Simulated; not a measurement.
**Ac: band structure with r2SCAN**

The system is Ac.

```
CELL_PARAMETERS angstrom
0.00000 2.65550 2.65550
2.65550 0.00000 2.65550
2.65550 2.65550 0.00000
ATOMIC_POSITIONS crystal
Ac 0.00000 0.00000 0.00000
```

| Quantity | Value |
| --- | --- |
| Program | unnamed code |
| Task | band structure |
| Functional | r2SCAN |
| Potentials or basis | all-electron LAPW, scalar-relativistic |
| Cutoff | 116 eV (chosen from the basis error) |
| Basis error allowed | 0.001 eV/atom |
| k mesh | 9 × 9 × 9 |
| Occupations | fermi-dirac, width 0.05 eV |
| Spin | no spin polarisation |

```
Pressure                : 6.3 GPa
Band gap along the path : none (metal or under the smearing width)
```

Levels at the corners of the path, in eV from the Fermi level:
| point | band 10 | band 11 | band 12 | band 13 | band 14 | band 15 | band 16 | band 17 |
| --- | --- | --- | --- | --- | --- | --- | --- | --- |
| Γ | -14.72 | -14.72 | -14.72 | -4.39 | 1.89 | 1.89 | 1.89 | 2.53 |
| X | -16.85 | -15.54 | -15.54 | -2.67 | -1.83 | 4.26 | 4.83 | 4.83 |
| W | -16.25 | -16.25 | -15.61 | -1.01 | 0.72 | 0.72 | 1.97 | 5.09 |
| K | -16.52 | -16.10 | -15.37 | -1.84 | -0.26 | 2.50 | 3.78 | 3.80 |
| Γ | -14.72 | -14.72 | -14.72 | -4.39 | 1.89 | 1.89 | 1.89 | 2.53 |
| L | -17.01 | -15.01 | -15.01 | -2.43 | 1.55 | 1.55 | 2.34 | 3.70 |
| U | -16.52 | -16.10 | -15.37 | -1.84 | -0.26 | 2.50 | 3.78 | 3.80 |
| W | -16.25 | -16.25 | -15.61 | -1.01 | 0.72 | 0.72 | 1.97 | 5.09 |

It took 3.9 s on 2 threads of Arm Neoverse V2, on a shared host, peak memory 0.28 GiB.

Caveat: spin-orbit coupling is left out, which moves the levels of the heavy elements.
